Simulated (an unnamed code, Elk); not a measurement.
# NaF: eigenvalues along the path

```
Na F
1.0
     0.00000    2.32330    2.32330
     2.32330    0.00000    2.32330
     2.32330    2.32330    0.00000
Na F
1 1
Cartesian
  0.0000 0.0000 0.0000
  2.3233 2.3233 2.3233
```

Atom numbers follow the list: Na1, F2.

The structure is an experimental refinement, used without relaxation.

Theory: DFT, PBE, all-electron APW+lo, Dirac cores, scalar-relativistic bands in Elk 11.2.3 with local patches.

Settings: a Γ-centred 10×10×10 k mesh, Fermi–Dirac smearing of 0.0136 eV, R·Kmax = 8 on the mean sphere radius, lmax = 10, no spin polarisation; Elk's stock basis has no local orbital for empty d or f shells, so empty levels can lie too high; the unnamed code's LAPW agrees with Elk's plain run of this crystal within 0.15 eV in the gap (where the two part, Elk's levels and gaps are left out).

Path points, in fractions of the reciprocal vectors: Γ (0.000, 0.000, 0.000), X (0.500, 0.000, 0.500), U (0.625, 0.250, 0.625), K (0.375, 0.375, 0.750), L (0.500, 0.500, 0.500), W (0.500, 0.250, 0.750). Levels in eV from the valence-band top; bands 2 to 9, counted from the lowest band of the run. The gap is 6.28 eV, direct at Γ.

```
# k(1/Å) point b2 b3 b4 b5 b6 b7 b8 b9
0.000 Γ -19.15 -18.94 -18.94 -18.94 0.00 0.00 0.00 6.28
0.064 - -19.17 -18.94 -18.94 -18.92 -0.01 0.00 0.00 6.31
0.129 - -19.21 -18.94 -18.94 -18.87 -0.06 -0.01 -0.01 6.39
0.193 - -19.26 -18.94 -18.94 -18.82 -0.12 -0.02 -0.02 6.52
0.258 - -19.31 -18.95 -18.95 -18.76 -0.21 -0.04 -0.04 6.70
0.322 - -19.36 -18.95 -18.95 -18.70 -0.31 -0.06 -0.06 6.93
0.386 - -19.40 -18.95 -18.95 -18.65 -0.42 -0.08 -0.08 7.19
0.451 - -19.43 -18.95 -18.95 -18.61 -0.53 -0.11 -0.11 7.48
0.515 - -19.45 -18.96 -18.96 -18.57 -0.64 -0.14 -0.14 7.80
0.580 - -19.47 -18.96 -18.96 -18.55 -0.74 -0.17 -0.17 8.14
0.644 - -19.47 -18.97 -18.97 -18.53 -0.84 -0.20 -0.20 8.51
0.708 - -19.47 -18.97 -18.97 -18.53 -0.93 -0.23 -0.23 8.89
0.773 - -19.45 -18.97 -18.97 -18.53 -1.00 -0.25 -0.25 9.28
0.837 - -19.43 -18.98 -18.98 -18.55 -1.07 -0.28 -0.28 9.69
0.901 - -19.40 -18.98 -18.98 -18.58 -1.12 -0.31 -0.31 10.11
0.966 - -19.36 -18.98 -18.98 -18.61 -1.16 -0.33 -0.33 10.54
1.030 - -19.31 -18.99 -18.99 -18.66 -1.20 -0.35 -0.35 10.98
1.095 - -19.26 -18.99 -18.99 -18.71 -1.22 -0.37 -0.37 11.43
1.159 - -19.21 -18.99 -18.99 -18.77 -1.24 -0.38 -0.38 11.89
1.223 - -19.15 -18.99 -18.99 -18.82 -1.25 -0.39 -0.39 12.35
1.288 - -19.10 -18.99 -18.99 -18.87 -1.26 -0.40 -0.40 12.80
1.352 X -19.08 -18.99 -18.99 -18.90 -1.26 -0.40 -0.40 13.11
1.412 - -19.08 -19.02 -18.99 -18.86 -1.25 -0.41 -0.40 13.11
1.472 - -19.08 -19.08 -18.99 -18.81 -1.24 -0.43 -0.40 13.11
1.531 - -19.14 -19.07 -18.99 -18.75 -1.23 -0.47 -0.40 13.12
1.591 - -19.20 -19.07 -18.99 -18.69 -1.20 -0.53 -0.39 13.12
1.651 - -19.25 -19.07 -18.99 -18.64 -1.17 -0.59 -0.39 13.14
1.711 - -19.31 -19.06 -18.98 -18.59 -1.13 -0.66 -0.38 13.15
1.771 - -19.36 -19.06 -18.98 -18.54 -1.09 -0.74 -0.37 13.02
1.830 U -19.41 -19.05 -18.98 -18.49 -1.04 -0.82 -0.36 12.84
1.894 - -19.42 -19.05 -18.98 -18.47 -1.03 -0.84 -0.36 12.78
1.958 - -19.44 -19.05 -18.98 -18.46 -1.02 -0.84 -0.37 12.74
2.021 - -19.45 -19.04 -18.99 -18.45 -1.02 -0.83 -0.39 12.71
2.085 - -19.46 -19.04 -18.99 -18.44 -1.02 -0.81 -0.41 12.70
2.149 - -19.46 -19.03 -19.00 -18.43 -1.02 -0.79 -0.44 12.69
2.212 - -19.47 -19.02 -19.00 -18.42 -1.03 -0.78 -0.45 12.69
2.276 - -19.47 -19.02 -19.00 -18.42 -1.03 -0.78 -0.45 12.69
2.340 - -19.46 -19.03 -19.00 -18.43 -1.02 -0.79 -0.44 12.69
2.404 - -19.46 -19.04 -18.99 -18.44 -1.02 -0.81 -0.41 12.70
2.467 - -19.45 -19.04 -18.99 -18.45 -1.02 -0.83 -0.39 12.71
2.531 - -19.44 -19.05 -18.98 -18.46 -1.02 -0.84 -0.37 12.74
2.595 - -19.42 -19.05 -18.98 -18.47 -1.03 -0.84 -0.36 12.78
2.658 K -19.41 -19.05 -18.98 -18.49 -1.04 -0.82 -0.36 12.84
2.724 - -19.46 -19.05 -18.97 -18.44 -0.98 -0.90 -0.35 12.60
2.789 - -19.50 -19.04 -18.97 -18.41 -0.98 -0.92 -0.34 12.31
2.854 - -19.54 -19.03 -18.97 -18.37 -1.04 -0.86 -0.32 11.99
2.919 - -19.57 -19.03 -18.96 -18.35 -1.10 -0.79 -0.31 11.63
2.984 - -19.59 -19.02 -18.96 -18.33 -1.14 -0.72 -0.29 11.26
3.050 - -19.61 -19.01 -18.96 -18.32 -1.16 -0.65 -0.27 10.87
3.115 - -19.62 -19.00 -18.95 -18.32 -1.17 -0.58 -0.25 10.48
3.180 - -19.63 -19.00 -18.95 -18.32 -1.15 -0.51 -0.23 10.08
3.245 - -19.63 -18.99 -18.95 -18.34 -1.12 -0.44 -0.20 9.68
3.310 - -19.62 -18.98 -18.95 -18.36 -1.06 -0.38 -0.18 9.28
3.375 - -19.60 -18.98 -18.94 -18.39 -0.99 -0.32 -0.16 8.90
3.441 - -19.58 -18.97 -18.94 -18.43 -0.91 -0.26 -0.14 8.52
3.506 - -19.55 -18.97 -18.94 -18.47 -0.81 -0.21 -0.11 8.16
3.571 - -19.51 -18.96 -18.94 -18.52 -0.69 -0.17 -0.09 7.82
3.636 - -19.47 -18.96 -18.94 -18.57 -0.58 -0.13 -0.07 7.50
3.701 - -19.43 -18.95 -18.94 -18.63 -0.45 -0.09 -0.05 7.21
3.767 - -19.38 -18.95 -18.94 -18.69 -0.34 -0.06 -0.04 6.94
3.832 - -19.32 -18.95 -18.94 -18.75 -0.23 -0.04 -0.03 6.71
3.897 - -19.27 -18.94 -18.94 -18.81 -0.13 -0.02 -0.01 6.53
3.962 - -19.21 -18.94 -18.94 -18.87 -0.06 -0.01 -0.01 6.39
4.027 - -19.17 -18.94 -18.94 -18.92 -0.02 0.00 0.00 6.31
4.093 Γ -19.15 -18.94 -18.94 -18.94 0.00 0.00 0.00 6.28
4.154 - -19.17 -18.94 -18.94 -18.92 -0.01 0.00 0.00 6.30
4.216 - -19.21 -18.94 -18.94 -18.88 -0.06 -0.01 -0.01 6.38
4.277 - -19.26 -18.94 -18.94 -18.82 -0.12 -0.02 -0.02 6.50
4.339 - -19.31 -18.94 -18.94 -18.76 -0.21 -0.03 -0.03 6.67
4.401 - -19.37 -18.94 -18.94 -18.70 -0.32 -0.04 -0.04 6.87
4.462 - -19.42 -18.94 -18.94 -18.64 -0.44 -0.06 -0.06 7.11
4.524 - -19.47 -18.95 -18.95 -18.58 -0.56 -0.07 -0.07 7.38
4.586 - -19.52 -18.95 -18.95 -18.53 -0.69 -0.09 -0.09 7.67
4.647 - -19.56 -18.95 -18.95 -18.47 -0.82 -0.11 -0.11 7.97
4.709 - -19.60 -18.95 -18.95 -18.42 -0.94 -0.13 -0.13 8.29
4.771 - -19.64 -18.95 -18.95 -18.37 -1.06 -0.15 -0.15 8.62
4.832 - -19.67 -18.95 -18.95 -18.33 -1.17 -0.17 -0.17 8.96
4.894 - -19.70 -18.95 -18.95 -18.29 -1.27 -0.19 -0.19 9.29
4.955 - -19.72 -18.95 -18.95 -18.26 -1.36 -0.21 -0.21 9.62
5.017 - -19.74 -18.95 -18.95 -18.23 -1.43 -0.22 -0.22 9.94
5.079 - -19.76 -18.95 -18.95 -18.21 -1.48 -0.23 -0.23 10.24
5.140 - -19.77 -18.95 -18.95 -18.19 -1.53 -0.24 -0.24 10.50
5.202 - -19.78 -18.95 -18.95 -18.18 -1.55 -0.24 -0.24 10.68
5.264 L -19.78 -18.95 -18.95 -18.18 -1.56 -0.25 -0.25 10.76
5.327 - -19.78 -18.95 -18.95 -18.18 -1.55 -0.25 -0.25 10.78
5.391 - -19.77 -18.96 -18.95 -18.19 -1.54 -0.27 -0.25 10.84
5.455 - -19.75 -18.96 -18.95 -18.20 -1.51 -0.31 -0.26 10.93
5.519 - -19.73 -18.97 -18.96 -18.22 -1.48 -0.35 -0.27 11.07
5.582 - -19.70 -18.97 -18.96 -18.24 -1.43 -0.41 -0.28 11.23
5.646 - -19.67 -18.98 -18.96 -18.27 -1.38 -0.47 -0.30 11.43
5.710 - -19.64 -18.99 -18.97 -18.30 -1.32 -0.53 -0.32 11.65
5.774 - -19.60 -19.00 -18.97 -18.33 -1.25 -0.60 -0.34 11.88
5.837 - -19.56 -19.01 -18.98 -18.36 -1.18 -0.66 -0.37 12.13
5.901 - -19.52 -19.01 -18.99 -18.39 -1.11 -0.72 -0.40 12.38
5.965 - -19.48 -19.02 -19.00 -18.42 -1.04 -0.77 -0.44 12.63
6.029 - -19.44 -19.03 -19.01 -18.44 -0.98 -0.81 -0.48 12.85
6.092 - -19.41 -19.03 -19.02 -18.46 -0.92 -0.84 -0.52 13.04
6.156 - -19.39 -19.03 -19.03 -18.47 -0.88 -0.85 -0.55 13.17
6.220 W -19.38 -19.04 -19.04 -18.47 -0.86 -0.86 -0.56 13.21
6.281 - -19.38 -19.04 -19.03 -18.48 -0.92 -0.80 -0.56 13.20
6.343 - -19.37 -19.05 -19.02 -18.49 -0.98 -0.74 -0.55 13.18
6.404 - -19.35 -19.05 -19.02 -18.52 -1.03 -0.68 -0.53 13.16
6.466 - -19.32 -19.06 -19.01 -18.55 -1.08 -0.62 -0.51 13.15
6.527 - -19.28 -19.06 -19.01 -18.59 -1.13 -0.57 -0.49 13.14
6.589 - -19.24 -19.07 -19.00 -18.64 -1.17 -0.52 -0.47 13.13
6.650 - -19.19 -19.07 -19.00 -18.69 -1.20 -0.48 -0.45 13.12
6.712 - -19.14 -19.07 -19.00 -18.75 -1.22 -0.44 -0.43 13.12
6.773 - -19.08 -19.08 -19.00 -18.81 -1.24 -0.42 -0.41 13.11
6.834 - -19.08 -19.03 -18.99 -18.86 -1.25 -0.41 -0.40 13.11
6.896 X -19.08 -18.99 -18.99 -18.90 -1.26 -0.40 -0.40 13.11
```

Wall times with 2 atoms in the input: unnamed code, 7.8 s, on one thread (processor not recorded). The unnamed code was a development build.
